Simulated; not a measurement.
A plane-wave DFT run (scalar-relativistic PAW potentials unless the input names others): input and command.

```yaml
crystal:
  lattice:
    - [7.89381438, 0.0, -0.00942211]
    - [-3.94690719, 6.83624866, 0.00471106]
    - [-2.63620251, 0.0, 4.03957449]
  atoms:
    - { symbol: Cu, position: [0.3333333333, 0.6666666667, 0.0] }
    - { symbol: Cu, position: [0.0, 0.0, 0.0] }
    - { symbol: Cu, position: [0.6666666667, 0.3333333333, 0.0] }
basis:
  ecutwfc: 500
kpoints:
  mp_grid: { grid: [9, 9, 16] }
hamiltonian:
  xc: r2scan
scf:
  occupations: { method: gaussian, width: 0.1 }
  max_iter: 50
output:
  forces: true
  eigenvalues: true
  stress: true
```

```bash
dft run input.yaml --threads 8 --pin off --max-ram 20480MiB --backend cpu --events-out ev --progress --plain --runs-dir out
```

Abridged log:
```
Basis set: ecut = 500 eV, 5555 PW (Γ), exchange–correlation on 240×240×144 points (64 copies of the dense FFT grid, shifted against one another)
Bands: 35, of which v1, the nominal top of the filled ones, is band 29 counted from 1 (28 counted from 0)
Symmetry: 12 space group operations
k-points: 365 of 1296
SCF iter   1: F=—  HF=-19882.800680 eV  |F-HF|=—  |Δ(HF+E_count)|=         —  Δρ=1.93e-2  dr2=4.69e-1  dr2_τ=7.46e-4  ethr=1.77e-3  ⟨swp⟩=6.3  Hψ=48751  notcnv=0  defer=1
SCF iter   2: F=—  HF=-19883.887593 eV  |F-HF|=—  |Δ(HF+E_count)|=    1.09e0  Δρ=8.68e-2  dr2=1.05e1  dr2_τ=3.33e-2  ethr=8.23e-4  ⟨swp⟩=3.1  Hψ=30150  notcnv=0  defer=460  recentre
SCF iter   3: F=—  HF=-19882.746055 eV  |F-HF|=—  |Δ(HF+E_count)|=    1.14e0  Δρ=1.09e-2  dr2=1.57e-1  dr2_τ=1.50e-3  ethr=8.23e-4  ⟨swp⟩=3.0  Hψ=29453  notcnv=0  defer=365
SCF iter   4: F=—  HF=-19882.721196 eV  |F-HF|=—  |Δ(HF+E_count)|=   2.49e-2  Δρ=2.53e-3  dr2=9.74e-3  dr2_τ=6.17e-5  ethr=2.76e-4  ⟨swp⟩=2.0  Hψ=22760  notcnv=0  defer=458
SCF iter   5: F=—  HF=-19882.720360 eV  |F-HF|=—  |Δ(HF+E_count)|=   8.36e-4  Δρ=4.61e-4  dr2=2.76e-4  dr2_τ=5.41e-6  ethr=1.71e-5  ⟨swp⟩=2.1  Hψ=18200  notcnv=0  defer=458
SCF iter   6: F=—  HF=-19882.720315 eV  |F-HF|=—  |Δ(HF+E_count)|=   4.47e-5  Δρ=2.45e-4  dr2=1.03e-4  dr2_τ=5.49e-7  ethr=4.84e-7  ⟨swp⟩=2.0  Hψ=18323  notcnv=0  defer=458
SCF iter   7: F=—  HF=-19882.720304 eV  |F-HF|=—  |Δ(HF+E_count)|=   1.10e-5  Δρ=3.11e-5  dr2=1.51e-6  dr2_τ=7.34e-9  ethr=1.81e-7  ⟨swp⟩=2.0  Hψ=18362  notcnv=0  defer=458
SCF iter   8: F=—  HF=-19882.720236 eV  |F-HF|=—  |Δ(HF+E_count)|=   6.84e-5  Δρ=1.48e-5  dr2=3.66e-7  dr2_τ=1.11e-9  ethr=2.65e-9  ⟨swp⟩=2.0  Hψ=18416  notcnv=0  defer=458
SCF iter   9: F=-19882.720236 eV  HF=-19882.720236 eV  |F-HF|=2.34e-8  |Δ(HF+E_count)|=   5.83e-8  Δρ=4.15e-6  dr2=2.79e-8  dr2_τ=8.84e-11  ethr=1.75e-10  ⟨swp⟩=9.1  Hψ=50741  notcnv=0
SCF 1 converged in 9 iterations: F = -19882.720236 eV  dr2 = 2.79e-8
SCF converged after 9 iterations
Free energy (F): -19882.720236 eV
Harris-Foulkes:  -19882.720236 eV  (|F-HF|=2.34e-8)
Internal energy: -19882.702584 eV  (E = F + TS)
E sigma→0 (E₀):  -19882.711410 eV
Entropy (-TS):   -0.017651 eV (-5.884 meV/atom)
Fermi energy:    -0.977407 eV
--- Forces (eV/Å), atoms counted from 1 ---
  atom   1  Cu     0.00000000     0.00000000     0.00000000
  atom   2  Cu     0.00000000     0.00000000     0.00000000
  atom   3  Cu     0.00000000     0.00000000     0.00000000
--- Stress (GPa, compression-positive) ---
       -2.765074       0.000000      -0.001868
        0.000000      -2.770128       0.000000
       -0.001868       0.000000      -1.826256
  P = ⅓ Tr σ = -2.4538 GPa (-24.538 kbar)
```

Problem. The run was meant for a cell not far from equilibrium. What should be changed?

Solution. The fault is a lattice typed in bohr (lattice vectors times 1.890). Setting it back cures it. The run converged all the same, with an energy at zero smearing 3.6 eV/atom above the reference's, pressure -2.45 GPa, largest force 0.000 eV/Å, no gap on the mesh, so convergence alone doesn't show that an input is right. A reference run of the cell with lattice vectors 4.1772 0.0000 -0.0050; -2.0886 3.6176 0.0025; -1.3950 0.0000 2.1377 Å and the atoms in their places converged, and the end of its own relaxation has pressure 13.25 GPa, largest force 0.000 eV/Å, no gap on the mesh (its cell was held, or driven to that pressure on purpose).

Time: 33 s on 8 threads of Arm Neoverse V2 (shared host), peak memory 2.9 GiB.